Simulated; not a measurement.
# Cr (P6_3/mmc): a series of runs, part 2 of 3

## Step 3: Band structure, LDA, collinear spin, ferromagnetic start

File input.yaml:

```yaml
crystal:
  lattice:
    - [2.714, 0.0, 0.0]
    - [-1.357, 2.3503929459, 0.0]
    - [0.0, 0.0, 4.41]
  atoms:
    - { symbol: Cr, position: [0.6666666667, 0.3333333333, 0.75], spin: 3.0 }
    - { symbol: Cr, position: [0.3333333333, 0.6666666667, 0.25], spin: 3.0 }
kpoints:
  mp_grid: { grid: [11, 11, 6] }
  band_path:
    path:
      - [0.0, 0.0, 0.0]
      - [0.5, 0.0, 0.0]
      - [0.3333333333, 0.3333333333, 0.0]
      - [0.0, 0.0, 0.0]
      - [0.0, 0.0, 0.5]
      - [0.5, 0.0, 0.5]
      - [0.3333333333, 0.3333333333, 0.5]
      - [0.0, 0.0, 0.5]
    npoints: 8
scf:
  occupations: { method: fermi_dirac, width: 0.05 }
hamiltonian:
  xc: lda
  pseudopotentials: { kind: all_electron, lapw: { basis_error: 0.001 } }
magnetization:
  spin_polarized: true
output:
  forces: true
  stress: true
  eigenvalues: true
```

Potentials or basis: all-electron LAPW, scalar-relativistic.

Command:

```bash
dft run input.yaml --threads 2 --pin off --max-ram 6144MiB --backend cpu --events-out ev --progress --plain --runs-dir out
```

Log:

```text
Warning: RAYON_NUM_THREADS=2 ignored (pool sized by the plan → 2); use --threads N
LAPW: plane waves up to 8.171 Å⁻¹, error target 1.0e-3 eV per atom; small_component_spin mean_spin; Cr in spheres of 1.353 Å, 14 of its electrons in bands, Dirac shells [] (how accurate: hamiltonian.pseudopotentials.lapw.basis_error, Limitations)
Engine: dft, x86_64-unknown-linux-gnu
Pseudopotentials: kind: all_electron
Pseudopotential: Cr, LAPW, valence charge 14, lapw/all_electron/scalar/gaussian/Cr, Koelling and Harmon's equation, gaussian nucleus
Functional definition: SPW92
  exchange = slater_x
  correlation = pw_c
Crystal: 2 atoms, lattice volume = 28.131 Å³
Basis set: ecut = 254.40182186617815 eV, 263 PW (Γ), exchange–correlation at level 2
Bands: 21, of which v1, the nominal top of the filled ones, is band 14 counted from 1 (13 counted from 0)
Symmetry: 24 space group operations
Space group: P63/mmc (ITA 194), of the structure as read, at distance tolerance 3.0e-5 Å
Magnetic group: BNS 194.263 (UNI 1493), of the structure as read, at distance tolerance 3.0e-5 Å
k-points: 64 of 726
Non-local potential: Cr, projectors of the file, none
Initial density: superposition of atomic densities (chi_scale 0.1, normalization cell)
Starting moments: Σ|m| = 6 μB on 2 of 2 sites
Initial wavefunctions: plane waves of lowest kinetic energy (no species holds an atomic orbital)
Functional: x = slater, c = lda
iter 1 solved again at ethr=1.11e-3 eV; its pass at ethr=1.00e-1 eV (dr2=3.12e-1 eV) is discarded
SCF iter   1: F=—  HF=-57080.081277 eV  |F-HF|=—  |Δ(HF+E_count)|=         —  Δρ=8.64e-2 (↑8.64e-2 ↓6.99e-2)  dr2=3.14e-1  dr2_m=1.46e0  M=2.105 μB ∫|m|=2.105 μB  β_m=0.30  ethr=1.11e-3  ⟨swp⟩=2.5  Hψ=17961  notcnv=0
Mixer restart at iter 1: flushing history
preconditioner: auto → none  [metal: Δε(μ)=0.006 eV  Ē_g=5.367 eV  σ=0.050 eV  W_gap=0.03  n_scr=8 (ndim 8)  ℏωp=24.3 eV  f_vac=0.000  D(μ)=3.58/eV (n_scr^D=42)  sad-step TF]
SCF iter   2: F=—  HF=-57079.920968 eV  |F-HF|=—  |Δ(HF+E_count)|=   1.60e-1  Δρ=4.89e-2 (↑4.89e-2 ↓4.30e-2)  dr2=6.04e-2  dr2_m=5.24e-1  M=2.465 μB ∫|m|=2.465 μB  β_m=0.44  ethr=1.11e-3  ⟨swp⟩=3.0  Hψ=8896  notcnv=0
SCF iter   3: F=—  HF=-57080.529050 eV  |F-HF|=—  |Δ(HF+E_count)|=   6.08e-1  Δρ=3.29e-2 (↑3.29e-2 ↓2.71e-2)  dr2=4.90e-2  dr2_m=2.16e-1  M=1.863 μB ∫|m|=1.863 μB  β_m=0.53  ethr=2.16e-4  ⟨swp⟩=3.0  Hψ=9074  notcnv=0
iter 4 solved again at ethr=2.98e-6 eV; its pass at ethr=1.75e-4 eV (dr2=8.35e-4 eV) is discarded
SCF iter   4: F=—  HF=-57080.626448 eV  |F-HF|=—  |Δ(HF+E_count)|=   9.74e-2  Δρ=1.82e-3 (↑1.82e-3 ↓1.41e-3)  dr2=8.33e-4  dr2_m=4.82e-4  M=1.449 μB ∫|m|=1.449 μB  β_m=0.77  ethr=2.98e-6  ⟨swp⟩=2.2  Hψ=14219  notcnv=0
SCF iter   5: F=—  HF=-57080.637196 eV  |F-HF|=—  |Δ(HF+E_count)|=         —  Δρ=1.05e-3 (↑7.22e-4 ↓1.05e-3)  dr2=4.16e-5  dr2_m=1.79e-4  M=1.297 μB ∫|m|=1.297 μB  β_m=0.88  ethr=2.98e-6  ⟨swp⟩=3.0  Hψ=8442  notcnv=0
the basis was enlarged: its passes take 273.4 KiB over the memory plan, 2 of 2 planned eigensolver slots
SCF iter   6: F=—  HF=-57080.640955 eV  |F-HF|=—  |Δ(HF+E_count)|=   3.76e-3  Δρ=4.19e-4 (↑2.54e-4 ↓4.19e-4)  dr2=2.16e-5  dr2_m=2.37e-5  M=1.153 μB ∫|m|=1.153 μB  β_m=0.94  ethr=1.49e-7  ⟨swp⟩=3.1  Hψ=8492  notcnv=0
SCF iter   7: F=—  HF=-57080.641139 eV  |F-HF|=—  |Δ(HF+E_count)|=   1.84e-4  Δρ=1.71e-5 (↑1.71e-5 ↓1.20e-5)  dr2=6.61e-8  dr2_m=2.37e-8  M=1.101 μB ∫|m|=1.101 μB  β_m=0.93  ethr=7.71e-8  ⟨swp⟩=3.0  Hψ=8427  notcnv=0
SCF iter   8: F=—  HF=-57080.641141 eV  |F-HF|=—  |Δ(HF+E_count)|=   1.22e-6  Δρ=7.62e-6 (↑6.52e-6 ↓7.62e-6)  dr2=6.76e-10  dr2_m=1.27e-8  M=1.103 μB ∫|m|=1.103 μB  β_m=0.97  ethr=2.36e-10  ⟨swp⟩=3.0  Hψ=8482  notcnv=0
SCF iter   9: F=—  HF=-57080.641141 eV  |F-HF|=—  |Δ(HF+E_count)|=   2.10e-8  Δρ=1.48e-6 (↑1.48e-6 ↓1.10e-6)  dr2=1.65e-10  dr2_m=3.72e-10  M=1.102 μB ∫|m|=1.102 μB  β_m=0.98  ethr=2.41e-12  ⟨swp⟩=3.0  Hψ=8814  notcnv=0
SCF iter  10: F=-57080.641141 eV  HF=-57080.641141 eV  |F-HF|=1.24e-10  |Δ(HF+E_count)|=   1.46e-9  Δρ=1.27e-7 (↑1.27e-7 ↓1.24e-7)  dr2=8.74e-12  dr2_m=1.63e-12  M=1.102 μB ∫|m|=1.102 μB  ethr=1.00e-12  ⟨swp⟩=3.0  Hψ=8098  notcnv=0
SCF 1 converged in 10 iterations: F = -57080.641141 eV  dr2 = 8.74e-12
NSCF: frozen V_eff on 57 k-points
SCF converged after 10 iterations
Magnetization: 1.1016 μB (14.5508 up, 13.4492 down)
Absolute magnetization: 1.1017 μB (∫|ρ↑−ρ↓|)
Spin contamination: 0.0014 ħ² per cell (⟨S²⟩ above its minimum at these occupations)
Per-site moments (μB) at R_I (Å): [(0.5288131872358353, 1.3525245021155268), (0.5288131872358353, 1.3525245021155268)]
Free energy (F): -57080.641141 eV
Harris-Foulkes:  -57080.641141 eV  (|F-HF|=1.24e-10)
Internal energy: -57080.599762 eV  (E = F + TS)
E sigma→0 (E₀):  -57080.620451 eV
Entropy (-TS):   -0.041379 eV (-20.689 meV/atom)
Fermi energy:    15.304485 eV
--- Per-component energies (eV) ---
  E_band       = -384.002844
  E_kinetic    = 57697.101424
  E_xc         = -2539.662032
  E_electrostatic = -112238.039154  (all electrons and nuclei)
  E_smearing   = -0.041379  (= −TS)
  E_closure    = 0.000000  (closes the sum)
  E_atoms      = -57061.099246  (free atoms, spherical and without spin; not in F)
  Σ components = -57080.641141   (vs F -57080.641141, Δ=0.00e0)
  Basis errors (estimates in eV, not in F): energy 1.7e-4 per atom: plane waves 1.5e-4 (7.3e-5 summed), levels above the bands 8.1e-73, relativity 2.4e-9, radial functions 2.9e-5, core shells 5.9e-9; eigenvalues (radial functions only) 7.0e-7; not estimated: angular momenta, meshes, grids; target (lapw.basis_error) 1.0e-3; muffin-tin radii Cr 1.353 Å
--- Forces (eV/Å), atoms counted from 1 ---
  atom   1  Cr     0.00000000     0.00000000     0.00000000
  atom   2  Cr     0.00000000    -0.00000000     0.00000000
  max |Σ_I F_I| component: 9.25e-18 eV/Å
--- Stress (GPa, compression-positive) ---
      -40.442279       0.000000       0.000000
        0.000000     -40.442279       0.000000
        0.000000       0.000000     -33.947660
  P = ⅓ Tr σ = -38.2774 GPa (-382.774 kbar)
--- Band table (eV; the first three rows and the last of 128) ---
  k-point 0 ↑: bands = ["-55.7692", "-55.6763", "-27.6100", "-27.2300", "-27.2300", "-27.1613", "-27.1613", "-27.1054", "8.2708", "11.8387", "14.7983", "14.7983", "14.8151", "15.1711", "15.1711", "15.6268", "15.6268", "15.8374", "16.8829", "16.8829", "22.7230"]
  k-point 1 ↑: bands = ["-55.7630", "-55.6826", "-27.5770", "-27.2255", "-27.2255", "-27.1659", "-27.1659", "-27.1400", "8.5153", "11.7325", "14.7246", "14.7339", "14.7339", "15.0867", "15.0867", "15.2556", "15.8066", "15.8066", "16.8677", "16.8677", "23.8084"]
  k-point 2 ↑: bands = ["-55.7461", "-55.6996", "-27.4862", "-27.2339", "-27.2129", "-27.2129", "-27.1785", "-27.1785", "9.2129", "11.2208", "14.4771", "14.5030", "14.6790", "14.6790", "14.9021", "14.9021", "16.1741", "16.1741", "16.7710", "16.7710", "26.2497"]
  k-point 63 ↓: bands = ["-55.1602", "-55.1602", "-27.0707", "-27.0707", "-26.9467", "-26.9467", "-26.7373", "-26.7373", "13.3290", "13.3290", "13.9789", "13.9789", "14.5350", "14.5350", "16.0586", "16.0586", "17.4285", "17.4285", "21.4936", "21.4936", "23.8449"]
```

bands.tsv:

```text
# k_distance	band_0_up	band_1_up	band_2_up	band_3_up	band_4_up	band_5_up	band_6_up	band_7_up	band_8_up	band_9_up	band_10_up	band_11_up	band_12_up	band_13_up	band_14_up	band_15_up	band_16_up	band_17_up	band_18_up	band_19_up	band_20_up	band_0_dn	band_1_dn	band_2_dn	band_3_dn	band_4_dn	band_5_dn	band_6_dn	band_7_dn	band_8_dn	band_9_dn	band_10_dn	band_11_dn	band_12_dn	band_13_dn	band_14_dn	band_15_dn	band_16_dn	band_17_dn	band_18_dn	band_19_dn	band_20_dn
[... 69 lines left out ...]
8.015831	-71.027400	-71.027400	-42.665336	-42.665336	-42.500229	-42.500229	-42.500229	-42.500229	-5.076335	-5.076335	-0.992267	-0.992267	-0.565402	-0.565402	-0.565402	-0.565402	1.227188	1.227188	1.227188	1.227188	13.855524	-70.531674	-70.531674	-42.198363	-42.198363	-42.005929	-42.005929	-42.005929	-42.005929	-4.857336	-4.857336	-0.642279	-0.642279	-0.134711	-0.134711	-0.134711	-0.134711	1.703521	1.703521	1.703521	1.703521	14.118925
```

Wall time 14 s (2 threads of AMD EPYC 7R43 (Zen 3), shared host); peak memory 0.51 GiB.

Results:

```
Free energy             : -57080.6411 eV
Pressure                : -38.3 GPa
Band gap along the path : none (metal or under the smearing width)
Net moment              : 1.10 μB per cell
Absolute moment         : 1.10 μB per cell
Site moments            : Cr +0.53 μB
```

Levels at the corners of the path, in eV from the Fermi level:
Spin up:
```csv
point,band 12,band 13,band 14,band 15,band 16,band 17,band 18,band 19
Γ,-0.51,-0.49,-0.13,-0.13,0.32,0.32,0.53,1.58
M,-1.02,-0.65,-0.54,-0.09,1.74,1.85,1.92,3.12
K,-1.98,-0.88,-0.88,0.15,1.47,1.47,1.58,5.49
Γ,-0.51,-0.49,-0.13,-0.13,0.32,0.32,0.53,1.58
A,-0.99,-0.57,-0.57,-0.57,-0.57,1.23,1.23,1.23
L,-1.88,0.43,0.43,0.85,0.85,1.85,1.85,2.69
H,-2.00,-1.12,-1.12,0.27,0.27,1.67,1.67,6.41
A,-0.99,-0.57,-0.57,-0.57,-0.57,1.23,1.23,1.23
```
Spin down:
```tsv
point	band 11	band 12	band 13	band 14	band 15	band 16	band 17	band 18
Γ	-0.10	-0.08	-0.08	0.30	0.30	0.74	0.78	0.78
M	-2.35	-0.76	-0.21	-0.13	0.30	2.22	2.34	2.39
K	-1.83	-1.65	-0.47	-0.47	0.58	1.90	1.90	2.06
Γ	-0.10	-0.08	-0.08	0.30	0.30	0.74	0.78	0.78
A	-0.64	-0.64	-0.13	-0.13	-0.13	-0.13	1.70	1.70
L	-1.50	-1.50	0.88	0.88	1.16	1.16	2.32	2.32
H	-1.63	-1.63	-0.77	-0.77	0.72	0.72	2.10	2.10
A	-0.64	-0.64	-0.13	-0.13	-0.13	-0.13	1.70	1.70
```

Caveat: the pressure on the cell as given is tens of GPa.

(Continued in part 3 of 3.)
